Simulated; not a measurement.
**What moves the field gradients of Al7C3N3?**

Cell of run 1: an entry of the Crystallography Open Database (COD).

Space group P6_3mc (No. 186); a = 3.2260, c = 31.7000 Å, γ = 120.00°.

```csv
site,Wyckoff,site symmetry,x,y,z
Al1,2b,3m.,0.3333,0.6667,0.4659
Al3,2a,3m.,0.0000,0.0000,0.3915
Al5,2a,3m.,0.0000,0.0000,0.1085
Al7,2a,3m.,0.0000,0.0000,0.2615
Al9,2b,3m.,0.3333,0.6667,0.1844
Al11,2b,3m.,0.3333,0.6667,0.0299
Al13,2b,3m.,0.3333,0.6667,0.3166
C15,2a,3m.,0.0000,0.0000,0.3267
C17,2b,3m.,0.3333,0.6667,0.2448
C19,2a,3m.,0.0000,0.0000,0.0009
N21,2a,3m.,0.0000,0.0000,0.1686
N23,2b,3m.,0.3333,0.6667,0.4069
N25,2b,3m.,0.3333,0.6667,0.0939
```

One atom of each set is listed.

Relaxed positions (PBE, cell held):

Al1 (0.3333, 0.6667, 0.4685)
Al3 (0.0000, 0.0000, 0.3892)
Al5 (0.0000, 0.0000, 0.1081)
Al7 (0.0000, 0.0000, 0.2587)
Al9 (0.3333, 0.6667, 0.1868)
Al11 (0.3333, 0.6667, 0.0300)
Al13 (0.3333, 0.6667, 0.3164)
C15 (0.0000, 0.0000, 0.3288)
C17 (0.3333, 0.6667, 0.2480)
C19 (0.0000, 0.0000, 0.0001)
N21 (0.0000, 0.0000, 0.1661)
N23 (0.3333, 0.6667, 0.4114)
N25 (0.3333, 0.6667, 0.0880)

All runs are DFT with the program (plane waves and PAW, scalar-relativistic unless spin–orbit coupling is named, Γ-centred meshes, Fermi–Dirac smearing where given) in this cell.

Run 1: PBE, atoms as given; 420 eV, 12×12×1 k-points, smearing 0.05 eV.
Run 2: PBE, atoms relaxed; 420 eV, 12×12×1 k-points, smearing 0.05 eV.
Run 3: r2SCAN, at the relaxed atoms; 500 eV, 12×12×1 k-points, smearing 0.05 eV.

```csv
run,Al3 V_zz (η),Al7 V_zz (η),Al11 V_zz (η)
1,-0.56 (0.00),3.56 (0.00),-1.14 (0.00)
2,-3.17 (0.00),6.33 (0.00),-3.45 (0.00)
3,?,?,?
```

V_zz in 10²¹ V/m²; 3 of the 13 sets of like atoms are followed.

(1) Estimate the row of run 3.

## Answers

(1) Al3: -3.22 (0.00); Al7: 6.31 (0.00); Al11: -3.48 (0.00). It lies nearest to run 2, from whose tensors on these sites it differs by 0.05 at most (largest principal value of the difference, on Al3). Taken one at a time, the positions of the atoms (as given or relaxed) move the tensors on these sites by up to 2.77 (largest principal value of the change, on Al7), the functional (r2SCAN with its higher cutoff) by 0.05 (Al3).

Semilocal functionals make gaps too small and can close them, so the real compound need not be a metal. With these PAW files V_zz is typically within 2 to 3 % of all-electron values, but misses above 10 % occur on Al. In runs 1, 2, 3 there is no gap above 0.1 eV, so the gradients can move by 10 % or more with the k-mesh. In runs 1, 3 the atoms aren't at the calculated equilibrium (largest force 2.9, 0.25 eV/Å). The cell isn't the equilibrium one in run 2 (calculated pressure 5 GPa), and the entry's cell may itself be off.

Run times: 3 timed runs behind this (inputs of 26 atoms) took 41 s to 2.6 min of wall time each, on one thread of Intel Xeon Platinum 8488C (Sapphire Rapids). Launch command: `dft run input.yaml --threads 1 --pin off --max-ram 2560MiB --backend cpu --events-out ev --progress --plain --runs-dir out`. The hosts were shared with other jobs. The program was a development build.
